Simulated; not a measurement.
A first try at a projected density of states of CdTe, space group Cmcm, using the program's Python interface.

`run_pdos.py`:
```python
# -*- coding: utf-8 -*-
from dataclasses import dataclass
import logging
import sys

import dft
import numpy as np

logging.basicConfig(stream=sys.stdout, format="%(name)s: %(message)s")
logger = logging.getLogger("dft_job")
logger.setLevel(logging.INFO)


@dataclass(frozen=True)
class Settings:
    functional: str = "r2scan"
    mesh: tuple[int, ...] = (4, 4, 4)
    filling: str = "fixed"
    extra_bands: int = 14


cfg = Settings()

cell = (
    dft.Lattice.from_parameters(6.130582, 6.189218, 6.090652, alpha=90, beta=90, gamma=90)
    .space_group(63, hermann_mauguin="Cmcm")
    .atom("Cd", (0.5, 0.22297, 0.75))
    .atom("Te", (0.5, 0.733863, 0.75))
    .primitive()
)

job = (
    cell.calculation()
    .functional(cfg.functional)
    .kpoints(*cfg.mesh)
    .occupations(cfg.filling)
    .scf(extra_bands=cfg.extra_bands)
    .density_of_states(projected=True, method="smearing", broadening_width=0.15, energy_step=0.1)
)
planned = job.session().plan(threads=1)
facts = planned.describe()
print("plan:", facts["n_bands"], "bands,", len(facts["kpoints_frac"]), "k-points, plane waves", facts["n_pw_range"], "grid", facts["fft_dense"])
result = planned.execute()
data = result.report

dos = result.density_of_states()
energy = np.asarray(dos.energies_ev) - dos.fermi_ev
curves = {}
for site in result.projected_density_of_states().sites:
    for shell in site.shells:
        weight = sum(np.sum(curve.g_bin_mean_per_ev, axis=0) for curve in shell.curves)
        name = f"{site.species} {shell.label}"
        curves[name] = curves.get(name, 0) + weight

logger.info("E-EF   " + " ".join(f"{name:>8s}" for name in curves))
for e in np.arange(-8, 4 + 0.1, 1.0):
    logger.info(f"{e:5.1f}  " + " ".join(f"{np.interp(e, energy, g):8.3f}" for g in curves.values()))
```

```console
$ python run_pdos.py
DeckWarning: basis.ecutwfc = 500 eV, auto-derived from the records' recommended cutoffs: set by Cd (their level for a meta-GGA)
plan: 50 bands, 21 k-points, plane waves [2902, 2950] grid [32, 32, 45]
RunWarning: iter 1: σ=0 fill of 36 bands saw a band overlap (occupied 9.5455 eV > unoccupied 8.6560 eV) — on an unconverged iterate often a transient of an unconverged empty band; one that stands at [...]
RunWarning: the bands overlap at the fill by count (36 filled at each k-point of a channel): the highest filled level, 9.611007 eV at k-index 8, stands 0.9231 eV over the lowest empty one, 8.687933 [...]
dft_job: E-EF      Cd 4S    Cd 5S    Cd 4P    Cd 4D    Te 5S    Te 5P    Te 4D
dft_job:  -8.0     0.000    0.008    0.000    1.342    0.364    0.014    0.000
dft_job:  -7.0     0.000    0.000    0.000    0.000    0.000    0.000    0.000
dft_job:  -6.0     0.000    0.000    0.000    0.000    0.000    0.000    0.000
dft_job:  -5.0     0.001    0.144    0.000    0.013    0.003    0.228    0.000
dft_job:  -4.0     0.002    0.704    0.003    0.053    0.116    1.659    0.000
dft_job:  -3.0     0.000    0.140    0.003    0.014    0.008    1.300    0.000
dft_job:  -2.0     0.000    0.123    0.006    0.073    0.025    3.457    0.000
dft_job:  -1.0     0.000    0.267    0.002    0.044    0.016    2.110    0.000
dft_job:   0.0     0.000    0.088    0.000    0.068    0.005    2.139    0.000
dft_job:   1.0     0.001    0.528    0.000    0.003    0.035    0.305    0.000
dft_job:   2.0     0.000    0.152    0.000    0.002    0.014    0.110    0.000
dft_job:   3.0     0.002    1.156    0.000    0.008    0.122    0.787    0.000
dft_job:   4.0     0.000    0.064    0.000    0.001    0.004    0.048    0.000
```
(Warnings from the package without file and line, shortened.)

The script ran to its end, but the result can't be trusted. Why?

The fault: fixed occupations, though the bands overlap at this level of theory. Mended:

```diff
--- before
+++ after
@@ -17,3 +17,4 @@
     mesh: tuple[int, ...] = (4, 4, 4)
-    filling: str = "fixed"
+    filling: str = "fermi_dirac"
+    width_ev: float = 0.05
     extra_bands: int = 14
@@ -35,3 +36,3 @@
     .kpoints(*cfg.mesh)
-    .occupations(cfg.filling)
+    .occupations(cfg.filling, width=cfg.width_ev)
     .scf(extra_bands=cfg.extra_bands)
```

The mended script runs so:

Output of `python run_pdos.py`:
```text
DeckWarning: basis.ecutwfc = 500 eV, auto-derived from the records' recommended cutoffs: set by Cd (their level for a meta-GGA)
plan: 50 bands, 21 k-points, plane waves [2902, 2950] grid [32, 32, 45]
dft_job: E-EF      Cd 4S    Cd 5S    Cd 4P    Cd 4D    Te 5S    Te 5P    Te 4D
dft_job:  -8.0     0.000    0.011    0.000    1.607    0.353    0.034    0.000
dft_job:  -7.0     0.000    0.000    0.000    0.000    0.000    0.000    0.000
dft_job:  -6.0     0.000    0.000    0.000    0.000    0.000    0.000    0.000
dft_job:  -5.0     0.001    0.153    0.000    0.015    0.002    0.243    0.000
dft_job:  -4.0     0.002    0.784    0.003    0.061    0.128    1.800    0.000
dft_job:  -3.0     0.000    0.142    0.003    0.015    0.008    1.312    0.000
dft_job:  -2.0     0.000    0.120    0.006    0.076    0.025    3.495    0.000
dft_job:  -1.0     0.000    0.224    0.002    0.048    0.013    2.246    0.000
dft_job:   0.0     0.000    0.115    0.000    0.071    0.006    2.196    0.000
dft_job:   1.0     0.001    0.505    0.000    0.003    0.038    0.282    0.000
dft_job:   2.0     0.000    0.176    0.000    0.002    0.016    0.125    0.000
dft_job:   3.0     0.002    1.144    0.000    0.008    0.111    0.779    0.000
dft_job:   4.0     0.000    0.054    0.000    0.001    0.003    0.040    0.000
```
(Warnings from the package without file and line.)

Notes:
- The mesh is modest for a metal, so energies can be off by several to tens of meV an atom and pressures by half a GPa or more; differences at equal mesh fare better.
- This cell is a computed structure, which may not be the phase found in nature.
- Curves are summed over the cell's atoms. Only shells that the potentials hold have channels, so projections don't add up to the total, least of all where a shell is missing (p of most metals); heights and places of peaks move with the mesh.
- The density of states is complete only as far up as bands were computed.
- Run time: 32 s on 1 thread of Arm Neoverse N1, with other jobs on the host, peak memory 0.62 GiB.
